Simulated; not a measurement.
A relaxation computed with an electronic-structure code, from input to last step.

```yaml
crystal:
  lattice:
    - [3.8732043574, 0.0, 0.0]
    - [0.0, 3.8732043574, 0.0]
    - [0.0, 0.0, 3.8732043574]
  atoms:
    - { symbol: In, position: [0.0, 0.0, 0.0] }
    - { symbol: Te, position: [0.5, 0.5, 0.5] }
basis:
  ecutwfc: 420
kpoints:
  mp_grid: { grid: [12, 12, 12] }
hamiltonian:
  xc: pbe
scf:
  occupations: { method: gaussian, width: 0.1 }
output:
  forces: true
  stress: true
  eigenvalues: true
  write_density: true
  write_potential: true
  elf: true
  volumetric_format: npy
relax:
  adjacent_minimum: "off"
  f_tol: 0.005
  max_steps: 80
  cell: { stress_tol: 0.05 }
```

```bash
dft run input.yaml --threads 1 --pin off --max-ram 2560MiB --backend cpu --events-out ev --progress --plain --runs-dir out
```

Computed with DFT PBE, scalar-relativistic, plane waves, PAW.

Of 3 frames 3 are shown, positions in Å and forces in eV/Å; the SCF threshold varies from step to step. Steps run on the plane waves of an earlier cell, with a Pulay correction in the pressure. The basis is chosen afresh for the last frame, the zero of the energies, and at times for earlier ones too; energy and pressure step there, also at an unchanged geometry.

```xyz
2
Lattice="3.8732 0.0000 0.0000 0.0000 3.8732 0.0000 0.0000 0.0000 3.8732" Properties=species:S:1:pos:R:3:forces:R:3 pbc="T T T" step=1 free_energy_over_end_meV_per_atom=0.25 pressure_GPa=0.32
In    0.0000    0.0000    0.0000    0.0000    0.0000    0.0000
Te    1.9366    1.9366    1.9366    0.0000    0.0000    0.0000
2
Lattice="3.8831 0.0000 0.0000 0.0000 3.8831 0.0000 0.0000 0.0000 3.8831" Properties=species:S:1:pos:R:3:forces:R:3 pbc="T T T" step=2 free_energy_over_end_meV_per_atom=0.05 pressure_GPa=0.03
In    0.0000    0.0000    0.0000    0.0000    0.0000    0.0000
Te    1.9416    1.9416    1.9416    0.0000    0.0000    0.0000
2
Lattice="3.8831 0.0000 0.0000 0.0000 3.8831 0.0000 0.0000 0.0000 3.8831" Properties=species:S:1:pos:R:3:forces:R:3 pbc="T T T" step=3 free_energy_over_end_meV_per_atom=0.00 pressure_GPa=0.03
In    0.0000    0.0000    0.0000    0.0000    0.0000    0.0000
Te    1.9416    1.9416    1.9416    0.0000    0.0000    0.0000
```

Time: 14 s on 1 thread of Arm Neoverse V2, on a shared host, peak memory 0.39 GiB.